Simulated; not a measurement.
Computed with an electronic-structure code, DFT PBE, scalar-relativistic, plane waves, PAW. Settings: cutoff 420 eV, Γ-centred meshes spaced at most about 0.3 Å⁻¹, and about 0.25 Å⁻¹ or finer for metals (2π included), Gaussian smearing. No spin polarisation in the final relaxations.

All energies are static (0 K, no zero-point motion). Lower structures may exist.

Question: Order these relaxed structures of InP₃ by energy, lowest first, with the energy over the lowest of them.
A.

```cif
data_structure
_symmetry_space_group_name_H-M 'Pmmm'
_symmetry_Int_Tables_number 47
_cell_length_a 2.6388
_cell_length_b 5.3627
_cell_length_c 7.9817
_cell_angle_alpha 90.000
_cell_angle_beta 90.000
_cell_angle_gamma 90.000
_cell_volume 112.95
loop_
_atom_site_label
_atom_site_type_symbol
_atom_site_symmetry_multiplicity
_atom_site_Wyckoff_symbol
_atom_site_fract_x
_atom_site_fract_y
_atom_site_fract_z
_atom_site_occupancy
In1 In 1 a 0.00000 0.00000 0.00000 1
P1 P 1 e 0.00000 0.50000 0.00000 1
P2 P 2 q 0.00000 0.00000 0.37152 1
```

B.

```cif
data_structure
_symmetry_space_group_name_H-M 'R-3m:H'
_symmetry_Int_Tables_number 166
_cell_length_a 7.5226
_cell_length_b 7.5226
_cell_length_c 10.1836
_cell_angle_alpha 90.000
_cell_angle_beta 90.000
_cell_angle_gamma 120.000
_cell_volume 499.08
loop_
_atom_site_label
_atom_site_type_symbol
_atom_site_symmetry_multiplicity
_atom_site_Wyckoff_symbol
_atom_site_fract_x
_atom_site_fract_y
_atom_site_fract_z
_atom_site_occupancy
In1 In 6 c 0.33333 0.66667 0.93785 1
P1 P 18 h 0.51833 0.48167 0.27970 1
```

C.

```cif
data_structure
_symmetry_space_group_name_H-M 'P4/mmm'
_symmetry_Int_Tables_number 123
_cell_length_a 4.4698
_cell_length_b 4.4698
_cell_length_c 5.8274
_cell_angle_alpha 90.000
_cell_angle_beta 90.000
_cell_angle_gamma 90.000
_cell_volume 116.43
loop_
_atom_site_label
_atom_site_type_symbol
_atom_site_symmetry_multiplicity
_atom_site_Wyckoff_symbol
_atom_site_fract_x
_atom_site_fract_y
_atom_site_fract_z
_atom_site_occupancy
In1 In 1 b 0.00000 0.00000 0.50000 1
P1 P 2 f 0.50000 0.00000 0.00000 1
P2 P 1 a 0.00000 0.00000 0.00000 1
```

Answer: B (0 meV/atom), A (729 meV/atom), C (871 meV/atom). Forms: B R-3m; A Pmmm; C P4/mmm. Counting P atoms around In (those within 1.25 times the shortest such distance or 1.15 times the sum of covalent radii; a plus sign parts nearer from farther groups): B has In 3+3; A has In 2+2; C has In 2. B holds P–P units of three or more atoms (shortest 2.22 Å); A holds P–P pairs (shortest 2.05 Å); C holds P–P nets (shortest 2.23 Å).

The R-3m cell at 20.8 Å³/atom was relaxed from a cell as deposited in COD. With atoms moved at random, R-3m came back. Other cells relaxed within their symmetry can be saddle points. Some candidate types were left out of the draw beforehand, so a known form may be missing.

Cost: 3 of the runs behind this (PBE cell relaxation; inputs of 4 to 8 atoms) took 43 s to 1.8 min of wall time each, on one thread of Intel Xeon Platinum 8488C (Sapphire Rapids). Launch command: `dft run input.yaml --threads 1 --pin off --max-ram 2560MiB --backend cpu --events-out ev --progress --plain --runs-dir out`. The hosts were shared with other jobs. The program was a development build.
